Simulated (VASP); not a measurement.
# Tl (Im-3m) in VASP: further runs

The runs below take Tl through equation of state, density of states, phonons, band structure, with optPBE-vdW, vdW-DF, LDA, r2SCAN0.

Everything below comes from runs of VASP 6.6.1. Logs are shortened: lines on timing, memory, paths and dates and some standing lists are left out, and cuts for length are marked.

## 1. The structure

Symmetry: Im-3m, No. 229, cubic system. The conventional cell has a = 3.912 Å, b = 3.912 Å, c = 3.912 Å, α = 90.00°, β = 90.00°, γ = 90.00°. Around Tl (site symmetry m-3m) lie 8 Tl at 3.39 Å.

This isn't the form of Tl at room conditions, which is hcp.

## 2. Equation of state, optPBE-vdW

The input, run.py:

```python
from ase.calculators.vasp import Vasp
from ase.eos import EquationOfState
from ase.io import Trajectory
from ase.io import read
from ase.units import GPa

atoms = read('POSCAR')
calc = Vasp(
    directory='calc',
    xc='optpbe-vdw',
    pp='PBE',
    setups='recommended',
    prec='Accurate',
    encut=520,
    ediff=1e-06,
    ismear=1,
    sigma=0.1,
    lreal=False,
    lasph=True,
    nelm=60,
    algo='Normal',
    isif=2,
    lwave=False,
    lcharg=False,
    kpts=[10, 10, 10],
    gamma=True,
)
atoms.calc = calc
cell = atoms.cell.copy()
volumes, energies = [], []
traj = Trajectory('eos.traj', 'w')
for x in [0.94, 0.96, 0.98, 1.0, 1.02, 1.04, 1.06]:
    atoms.set_cell(cell * x ** (1 / 3), scale_atoms=True)
    volumes.append(atoms.get_volume())
    energies.append(atoms.get_potential_energy())
    traj.write(atoms)
    print(f'{x:5.2f} {volumes[-1]:12.5f} {energies[-1]:14.6f}')

v0, e0, B = EquationOfState(volumes, energies, eos='vinet').fit()
print(f'V0 = {v0:.4f} A^3, E0 = {e0:.6f} eV, B = {B / GPa:.2f} GPa')
```

The input, POSCAR:

```
Tl
1.0
   -1.9559951735      1.9559951735      1.9559951735
    1.9559951735     -1.9559951735      1.9559951735
    1.9559951735      1.9559951735     -1.9559951735
Tl
1
Direct
    0.0000000000      0.0000000000      0.0000000000
```

Potentials or basis: VASP PAW PBE potentials, release 64 (Tl_d).

Run with:

```sh
python run.py
```

The program printed:

```text
<dir> UserWarning: vdW has been enabled, however no location for the vdw_kernel.bindat file has been specified. Set ASE_VASP_VDW environment variable to copy the vdW kernel.
  warnings.warn(
 0.94     28.13787       1.060663
 0.96     28.73655       1.045944
 0.98     29.33522       1.034576
 1.00     29.93390       1.026194
 1.02     30.53258       1.020467
 1.04     31.13126       1.017113
 1.06     31.72994       1.015880
<dir> UserWarning: The minimum volume of your fit is not in your volumes.  You may not have a minimum in your dataset!
  warnings.warn(
V0 = 31.8133 A^3, E0 = 1.015860 eV, B = 26.31 GPa
```

OUTCAR:

```text
ENCUT = 520.000000
   EDIFF = 1.00e-06
   GGA = OR
   PREC = Accurate
   ISIF = 2
   ISMEAR = 1
   NELM = 60
   LASPH = .TRUE.
   LREAL = .FALSE.

 ion  position               nearest neighbor table
   1  0.000  0.000  0.000-

  LATTYP: Found a body centered cubic cell.
 ALAT       =     3.9887155190

  Lattice vectors:

 A1 = (  -1.9943577595,   1.9943577595,   1.9943577595)
 A2 = (   1.9943577595,  -1.9943577595,   1.9943577595)
 A3 = (   1.9943577595,   1.9943577595,  -1.9943577595)

Analysis of symmetry for initial positions (statically):
=====================================================================
 Subroutine PRICEL returns:
 Original cell was already a primitive cell.

 Routine SETGRP: Setting up the symmetry group for a
 body centered cubic supercell.

 Subroutine GETGRP returns: Found 48 space group operations
 (whereof 48 operations were pure point group operations)
 out of a pool of 48 trial point group operations.

The static configuration has the point symmetry O_h .

Analysis of symmetry for dynamics (positions and initial velocities):
=====================================================================
 Subroutine PRICEL returns:
 Original cell was already a primitive cell.

 Routine SETGRP: Setting up the symmetry group for a
 body centered cubic supercell.

 Subroutine GETGRP returns: Found 48 space group operations
 (whereof 48 operations were pure point group operations)
 out of a pool of 48 trial point group operations.

The dynamic configuration has the point symmetry O_h .

 Subroutine INISYM returns: Found 48 space group operations
 (whereof 48 operations are pure point group operations),
 and found     1 'primitive' translations

----------------------------------------------------------------------------------------

                                     Primitive cell

  volume of cell :      31.7299

  direct lattice vectors                    reciprocal lattice vectors
    -1.994357759  1.994357759  1.994357759     0.000000000  0.250707275  0.250707275
     1.994357759 -1.994357759  1.994357759     0.250707275  0.000000000  0.250707275
     1.994357759  1.994357759 -1.994357759     0.250707275  0.250707275  0.000000000

  length of vectors
     3.454328968  3.454328968  3.454328968     0.354553629  0.354553629  0.354553629

  position of ions in fractional coordinates (direct lattice)
     0.000000000  0.000000000  0.000000000

  ion indices of the primitive-cell ions
   primitive index   ion index
                 1           1

----------------------------------------------------------------------------------------

 KPOINTS: KPOINTS created by Atomic Simulation Env

Automatic generation of k-mesh.
 Grid dimensions read from file:
 generate k-points for:   10   10   10

 Generating k-lattice:

  Cartesian coordinates                     Fractional coordinates (reciprocal lattice)
     0.000000000  0.025070728  0.025070728     0.100000000  0.000000000  0.000000000
     0.025070728  0.000000000  0.025070728     0.000000000  0.100000000  0.000000000
     0.025070728  0.025070728  0.000000000     0.000000000  0.000000000  0.100000000

  Length of vectors
     0.035455363  0.035455363  0.035455363

  Shift w.r.t. Gamma in fractional coordinates (k-lattice)
     0.000000000  0.000000000  0.000000000

 Subroutine IBZKPT returns following result:
 ===========================================

 Found     47 irreducible k-points:

 Following reciprocal coordinates:
            Coordinates               Weight
  0.000000  0.000000  0.000000      1.000000
  0.100000  0.000000  0.000000     12.000000
  0.200000  0.000000  0.000000     12.000000
  0.300000  0.000000  0.000000     12.000000
  0.400000  0.000000  0.000000     12.000000
  0.500000  0.000000  0.000000      6.000000
[... 16 lines left out ...]
  0.300000  0.300000  0.100000      8.000000
 -0.300000  0.300000  0.100000     24.000000
 [... further k-points ...]
   k-points           NKPTS =     47   k-points in BZ     NKDIM =     47   number of bands    NBANDS=     10
   number of dos      NEDOS =    301   number of ions     NIONS =      1
   total plane-waves  NPLWV =  21952
   dimension x,y,z NGX =    28 NGY =   28 NGZ =   28
   dimension x,y,z NGXF=    56 NGYF=   56 NGZF=   56
   ions per type =               1
   NGX,Y,Z   is equivalent  to a cutoff of  13.48, 13.48, 13.48 a.u.
   NGXF,Y,Z  is equivalent  to a cutoff of  26.95, 26.95, 26.95 a.u.
 SYSTEM =  unknown system
   PREC   = accura    normal or accurate (medium, high low for compatibility)
   ISTART =      0    job   : 0-new  1-cont  2-samecut
   ICHARG =      2    charge: 1-file 2-atom 10-const
   ISPIN  =      1    spin polarized calculation?
   LNONCOLLINEAR =      F non collinear calculations
   LSORBIT =      F    spin-orbit coupling
   LASPH  =      T    aspherical Exc in radial PAW
   ENCUT  =  520.0 eV  38.22 Ry    6.18 a.u.   6.42  6.42  6.42*2*pi/ulx,y,z
   NELM   =     60;   NELMIN=  2; NELMDL=  0     # of ELM steps
   EDIFF  = 0.1E-05   stopping-criterion for ELM
   LREAL  =      F    real-space projection
   EDIFFG = 0.1E-04   stopping-criterion for IOM
   NSW    =      0    number of steps for IOM
   IBRION =     -1    ionic relax: 0-MD 1-quasi-New 2-CG
   NFREE  =      0    steps in history (QN), initial steepest desc. (CG)
   ISIF   =      2    stress and relaxation
   ISYM   =      2    0-nonsym 1-usesym 2-fastsym
   POTIM  = 0.5000    time-step for ionic-motion
   TEBEG  =    0.0;   TEEND  =   0.0 temperature during run
   PSTRESS=    0.0 pullay stress
   NELECT =      13.0000    total number of electrons
   NUPDOWN=      -1.0000    fix difference up-down
   EMIN   =  10.00;   EMAX   =-10.00  energy-range for DOS
   EFERMI =   0.00;   METHOD = LEGACY
   ISMEAR =     1;   SIGMA  =   0.10  broadening in eV -4-tet -1-fermi 0-gaus
   EFERMI_NEDOS =   21; number of points for ismear=-14 and -15
   IALGO  =     38    algorithm
   IMIX   =      4    mixing-type and parameters
     AMIX     =   0.40;   BMIX     =  1.00
     AMIX_MAG =   1.60;   BMIX_MAG =  1.00
  volume/ion in A,a.u.               =      31.73       214.12
  Fermi-wavevector in a.u.,A,eV,Ry     =   1.215905  2.297727 20.115184  1.478424
  Thomas-Fermi vector in A             =   2.351276
   LORBIT       =      0    0 simple, 1 ext, 2 COOP (PROOUT), +10 PAW based schemes
   GGA     = OR    functional components
   LHFCALC =     F    Hartree Fock is set to
   AEXX    =    0.0000 exact exchange contribution
   IVDW_NL    =     1    kernel type
   BPARAM     = 6.3000
   IVDW    =     0    specifies the selected vdW correction
   LEPSILON=     F    determine dielectric tensor
   LRPA    =     F    only Hartree local field effects (RPA)
 non-spin polarized calculation
 Methfessel and Paxton  Order N= 1 SIGMA  =   0.10
  energy-cutoff  :      520.00
  volume of cell :       31.73
 maximum number of plane-waves:       887
 NGX is ok and might be reduce to    28
   NGX = 13   NGY = 13   NGZ = 13

 number of electron      12.9999997 magnetization

 Free energy of the ion-electron system (eV)
  ---------------------------------------------------
  ext. energy  EPLUGINS =         0.00000000
  ---------------------------------------------------
  free energy    TOTEN  =         1.01580207 eV

  energy without entropy =        1.01603440  energy(sigma->0) =        1.01587952

 E-fermi :   5.5008     XC(G=0):  -9.6328

 val. band max:        5.4226583644   @ k =  -0.4000   0.4000   0.2000
 cond. band min:       5.5137328531   @ k =   0.3000   0.3000   0.1000
 fundamental gap:      0.0910744887
 Fermi energy:         5.5007568209

 k-point     1 :       0.0000    0.0000    0.0000
  band No.  band energies     occupation
      1      -6.0646      2.00000
      2      -6.0646      2.00000
      3      -6.0646      2.00000
      4      -5.7305      2.00000
      5      -5.7305      2.00000
      6      -3.8768      2.00000
      7      15.1258      0.00000
      8      15.1258      0.00000
      9      15.1258      0.00000
     10      17.7678      0.00000

 k-point     2 :       0.1000    0.0000    0.0000
  band No.  band energies     occupation
      1      -6.0778      2.00000
      2      -6.0542      2.00000
      3      -6.0151      2.00000
      4      -5.7446      2.00000
      5      -5.7308      2.00000
      6      -3.6716      2.00000
      7      13.2624      0.00000
      8      14.4620      0.00000
      9      14.7865      0.00000
     10      16.9340      0.00000

 k-point     3 :       0.2000    0.0000    0.0000
  band No.  band energies     occupation
      1      -6.1121      2.00000
      2      -6.0468      2.00000
      3      -5.8825      2.00000
      4      -5.7714      2.00000
      5      -5.7316      2.00000
      6      -3.0449      2.00000
      7      10.1691      0.00000
      8      13.1631      0.00000
      9      13.9489      0.00000
     10      16.0352      0.00000
[... 248 lines left out ...]
 k-point    23 :       0.3000    0.3000    0.1000
  band No.  band energies     occupation
      1      -6.1261      2.00000
      2      -5.8753      2.00000
      3      -5.8753      2.00000
      4      -5.7238      2.00000
      5      -5.7238      2.00000
      6       0.9474      2.00000
      7       5.5137      0.78241
      8       5.5137      0.78241
      9       9.2147      0.00000
     10      20.8928      0.00000

 k-point    24 :      -0.3000    0.3000    0.1000
  band No.  band energies     occupation
      1      -6.1013      2.00000
      2      -6.0423      2.00000
      3      -5.8208      2.00000
      4      -5.7495      2.00000
      5      -5.7191      2.00000
      6      -1.8047      2.00000
      7       7.3393     -0.00000
      8      11.2978      0.00000
      9      12.2021      0.00000
     10      16.0338      0.00000

 [... further k-points ...]

------------------------ aborting loop because EDIFF is reached ----------------------------------------

  FORCE on cell =-STRESS in cart. coord.  units (eV):
  Direction    XX          YY          ZZ          XY          YZ          ZX
  --------------------------------------------------------------------------------------
  -------------------------------------------------------------------------------------
  Total       -0.0046497     -0.0046497     -0.0046497      0.0000000      0.0000000     -0.0000000
  in kB       -0.2347815     -0.2347815     -0.2347815      0.0000000      0.0000000     -0.0000000
  external PRESSURE =      -0.2347815 kB  Pullay stress =       0.0000000 kB

 VOLUME and BASIS-vectors are now :
 -----------------------------------------------------------------------------
  energy-cutoff  :      520.00
  volume of cell :       31.73
      direct lattice vectors                 reciprocal lattice vectors
    -1.994357759  1.994357759  1.994357759     0.000000000  0.250707275  0.250707275
     1.994357759 -1.994357759  1.994357759     0.250707275  0.000000000  0.250707275
     1.994357759  1.994357759 -1.994357759     0.250707275  0.250707275  0.000000000

 POSITION                                       TOTAL-FORCE (eV/Angst)
 -----------------------------------------------------------------------------------
      0.00000      0.00000      0.00000         0.000000      0.000000     -0.000000
 -----------------------------------------------------------------------------------
    total drift:                               -0.000000     -0.000000     -0.000000

  FREE ENERGIE OF THE ION-ELECTRON SYSTEM (eV)
  ---------------------------------------------------
  free  energy   TOTEN  =         1.0158020733 eV

  energy  without entropy=        1.0160344001  energy(sigma->0) =        1.01587952

Total vdW correction in eV:      2.4492548
```

INCAR:

```text
AGGAC = 0.000000
ENCUT = 520.000000
SIGMA = 0.100000
EDIFF = 1.00e-06
ALGO = Normal
GGA = OR
PREC = Accurate
ISIF = 2
ISMEAR = 1
NELM = 60
LASPH = .TRUE.
LCHARG = .FALSE.
LUSE_VDW = .TRUE.
LWAVE = .FALSE.
LREAL = .FALSE.
```

It took 4 min on 1 thread of Intel Xeon Platinum 8488C (Sapphire Rapids), shared host; peak memory 0.33 GiB.

Results:

- Equilibrium volume: 31.81 Å³/atom (rough: see the caveat)
- Bulk modulus: 26 GPa (rough)

Energy against volume, from the lowest point:
```csv
volume (Å³/atom),energy (meV/atom)
28.138,44.78
28.737,30.06
29.335,18.70
29.934,10.31
30.533,4.59
31.131,1.23
31.730,0.00
```

Caveat: the minimum lies near or beyond the end of the volumes run; the PAW data sets were made with another functional, which shifts forces and pressure a little.

(Continued in part 2 of 2.)
